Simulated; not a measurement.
Starting structure of a cell relaxation (symmetry kept):

```cif
data_structure
_symmetry_space_group_name_H-M 'P 1'
_symmetry_Int_Tables_number 1
_cell_length_a 4.5532
_cell_length_b 4.5532
_cell_length_c 4.5532
_cell_angle_alpha 90.000
_cell_angle_beta 90.000
_cell_angle_gamma 90.000
_cell_volume 94.39
loop_
_atom_site_label
_atom_site_type_symbol
_atom_site_fract_x
_atom_site_fract_y
_atom_site_fract_z
_atom_site_occupancy
Cs1 Cs 0.00000 0.00000 0.00000 1
Cd1 Cd 0.50000 0.50000 0.50000 1
F1 F 0.00000 0.50000 0.50000 1
F2 F 0.50000 0.00000 0.50000 1
F3 F 0.50000 0.50000 0.00000 1
```

These are results of an electronic-structure code, DFT PBE+D3(BJ), scalar-relativistic, plane waves, PAW, not measurements.

Plane waves to 420 eV, a k mesh through Γ of 6×6×6 on the computed 5-atom cell and Gaussian smearing (0.02 eV); no spin polarisation.

Task: What does it relax to?

Result: The volume falls by 0.40 Å³/atom to 18.48 Å³/atom, and the energy falls by 1.5 meV/atom. Final structure:
```yaml
crystal:
  lattice:
    - [4.52099, 0.00000, 0.00000]
    - [0.00000, 4.52099, 0.00000]
    - [0.00000, 0.00000, 4.52099]
  atoms:
    - { symbol: Cs, position: [0.00000, 0.00000, 0.00000] }
    - { symbol: Cd, position: [0.50000, 0.50000, 0.50000] }
    - { symbol: F, position: [0.00000, 0.50000, 0.50000] }
    - { symbol: F, position: [0.50000, 0.00000, 0.50000] }
    - { symbol: F, position: [0.50000, 0.50000, 0.00000] }
```

Symmetry holds off the tilts and polar distortions that many cubic perovskites undergo.

Cost: 1 run of about 0.29 core-minutes, on Arm Neoverse V2 (shared hosts).